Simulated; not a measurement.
Input file:

```yaml
crystal:
  lattice:
    - [3.1337096387, 0.0, 0.0]
    - [0.0, 3.1337096387, 0.0]
    - [0.0, 0.0, 3.1337096387]
  atoms:
    - { symbol: Zr, position: [0.5, 0.5, 0.5] }
    - { symbol: Ru, position: [0.0, 0.0, 0.0] }
basis:
  ecutwfc: 420
kpoints:
  mp_grid: { grid: [14, 14, 14] }
hamiltonian:
  xc: pbe
scf:
  occupations: { method: gaussian, width: 0.1 }
output:
  forces: true
  stress: true
  eigenvalues: true
```

Command:
```bash
dft run input.yaml --threads 1 --pin off --max-ram 2560MiB --backend cpu --events-out ev --progress --plain --runs-dir out
```

Level of theory: DFT PBE, scalar-relativistic, plane waves, PAW.

Part of what the program printed, abridged:

```
Pseudopotentials: kind: paw
Pseudopotential: Zr, paw, valence charge 12, recommended cutoff 420 eV (normal)
Pseudopotential: Ru, paw, valence charge 16, recommended cutoff 420 eV (normal)
Functional definition: PBE
Crystal: 2 atoms, lattice volume = 30.773 Å³
Basis set: ecut = 420 eV, 619 PW (Γ), exchange–correlation on 48×48×48 points (8 copies of the dense FFT grid, shifted against one another)
Bands: 18, of which v1, the nominal top of the filled ones, is band 14 counted from 1 (13 counted from 0)
Symmetry: 48 space group operations
Space group: Pm-3m (ITA 221), of the structure as read, at distance tolerance 3.1e-5 Å
k-points: 120 of 2744
Initial density: superposition of atomic densities (neutral atoms: chi_scale 0, normalization atom), corrected by the library's trained network
Initial wavefunctions: pseudopotential atomic-orbital guess
Functional: x = pbe(κ = 0.804, μ = 0.21951497), c = pbe(β = 0.06672455)
SCF iter   1: F=—  HF=-10063.473653 eV  |F-HF|=—  |Δ(HF+E_count)|=         —  Δρ=2.42e-3  dr2=5.58e-4  ethr=1.77e-3  ⟨swp⟩=5.0  Hψ=8854  notcnv=0
SCF iter   2: F=—  HF=-10063.473907 eV  |F-HF|=—  |Δ(HF+E_count)|=   2.54e-4  Δρ=1.36e-3  dr2=2.13e-4  ethr=1.99e-6  ⟨swp⟩=2.0  Hψ=4744  notcnv=0
SCF iter   3: F=—  HF=-10063.473840 eV  |F-HF|=—  |Δ(HF+E_count)|=   6.70e-5  Δρ=1.87e-4  dr2=4.92e-6  ethr=7.60e-7  ⟨swp⟩=2.7  Hψ=3607  notcnv=0
SCF iter   4: F=—  HF=-10063.473838 eV  |F-HF|=—  |Δ(HF+E_count)|=   1.32e-6  Δρ=6.28e-5  dr2=6.93e-7  ethr=1.76e-8  ⟨swp⟩=2.5  Hψ=3758  notcnv=0
SCF iter   5: F=-10063.473838 eV  HF=-10063.473838 eV  |F-HF|=8.34e-9  |Δ(HF+E_count)|=   1.78e-7  Δρ=2.04e-5  dr2=2.00e-8  ethr=2.47e-9  ⟨swp⟩=2.7  Hψ=3569  notcnv=0
SCF iter   6: F=-10063.473838 eV  HF=-10063.473838 eV  |F-HF|=1.60e-10  |Δ(HF+E_count)|=   9.76e-9  Δρ=2.15e-6  dr2=2.21e-10  ethr=7.14e-11  ⟨swp⟩=2.0  Hψ=6813  notcnv=0
SCF 1 converged in 6 iterations: F = -10063.473838 eV  dr2 = 2.21e-10
SCF converged after 6 iterations
Free energy (F): -10063.473838 eV
Harris-Foulkes:  -10063.473838 eV  (|F-HF|=1.60e-10)
Internal energy: -10063.471183 eV  (E = F + TS)
E sigma→0 (E₀):  -10063.472511 eV
Entropy (-TS):   -0.002655 eV (-1.328 meV/atom)
Fermi energy:    21.518439 eV
--- Per-component energies (eV) ---
  E_band       = -94.023636
  E_kinetic    = 860.484847
  E_local      = -1882.104341  (includes V_loc(G=0)·N_el)
  E_nonlocal   = 424.006329
  E_hartree    = 621.902059
  E_xc         = -356.764714
  E_vxc        = -436.226449  (∫ρ·V_xc dr)
  E_paw        = -6415.961359  (= ΣΔE_a)
  E_vpaw       = -303.988170  (= ΣTr[D̂ρ^β])
  E_aug_tail   = -0.000148  (compensation charges beyond the density's cutoff)
  E_ewald      = -3315.033856
  E_smearing   = -0.002655  (= −TS)
--- Forces (eV/Å), atoms counted from 1 ---
  atom   1  Zr     0.00000000     0.00000000     0.00000000
  atom   2  Ru     0.00000000     0.00000000     0.00000000
--- Stress (GPa, compression-positive) ---
       30.299020       0.000000       0.000000
        0.000000      30.299020       0.000000
        0.000000       0.000000      30.299020
  P = ⅓ Tr σ = 30.2990 GPa (302.990 kbar)
--- Band table (eV; the first three rows and the last of 120) ---
  k-point 0: bands = ["-51.1764", "-27.1135", "-21.1862", "-21.1862", "-21.1862", "-4.9148", "-4.9148", "-4.9148", "14.4788", "15.8816", "15.8816", "19.6287", "19.6287", "19.6287", "23.4927", "23.4927", "27.0426", "27.0426"]
  k-point 1: bands = ["-51.1759", "-27.1116", "-21.1901", "-21.1853", "-21.1853", "-4.9544", "-4.9141", "-4.9141", "14.6018", "15.9378", "15.9871", "19.6176", "19.6176", "19.6620", "23.3430", "23.5478", "26.5997", "26.5997"]
  k-point 2: bands = ["-51.1747", "-27.1065", "-21.2011", "-21.1830", "-21.1830", "-5.0640", "-4.9123", "-4.9123", "14.9577", "16.1046", "16.2881", "19.5908", "19.5908", "19.7583", "22.9250", "23.6980", "25.6939", "25.6939"]
  k-point 119: bands = ["-51.1505", "-26.9200", "-21.2836", "-21.2836", "-21.2836", "-5.5077", "-5.5077", "-5.5077", "18.6097", "18.6097", "18.6097", "19.3169", "19.3169", "19.3169", "21.6863", "21.6863", "27.4575", "27.4575"]
```

The calculation finished and met its thresholds.

It took 3.5 s on 1 thread of Arm Neoverse V1, on a shared host, peak memory 0.34 GiB.